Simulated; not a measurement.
## Pd: equation of state with r2SCAN+D4+U

Crystal: Pd.

```
CELL_PARAMETERS angstrom
0.00000 1.94650 1.94650
1.94650 0.00000 1.94650
1.94650 1.94650 0.00000
ATOMIC_POSITIONS crystal
Pd 0.00000 0.00000 0.00000
```

```yaml
Program: an electronic-structure code
Task: equation of state
Functional: r2SCAN
Dispersion: D4
Potentials_or_basis: all-electron LAPW, inner shells corrected to Dirac's equation
Basis_error_allowed: 0.001 eV/atom
k_mesh: 12 × 12 × 12
Occupations: gaussian, width 0.025 eV
Spin: no spin polarisation
Hubbard_terms: Pd d U = 8 eV
Start_of_the_occupations: auto
Double_counting: fll
Hubbard_projectors: atomic
```

```
Equilibrium volume                      : 15.03 Å³/atom
Bulk modulus                            : 164 GPa
Pressure derivative of the bulk modulus : 6.2 (rough: it moves with the points fitted)
```

Energy against volume, from the lowest point:
```csv
volume (Å³/atom),energy (meV/atom)
13.865,56.43
14.160,30.01
14.455,12.47
14.750,2.78
15.045,0.00
15.340,3.15
15.635,11.27
```

All runs of the series together: 94 s on 1 thread of Intel(R) Xeon(R) Platinum 8375C CPU @ 2.90GHz (Ice Lake), on a shared host.

Caveat: U is the effective U less J, on atomic orbitals that reach past the spheres; the U is typed as a test and isn't derived for this compound. Zero-point motion and thermal expansion aren't in these numbers.
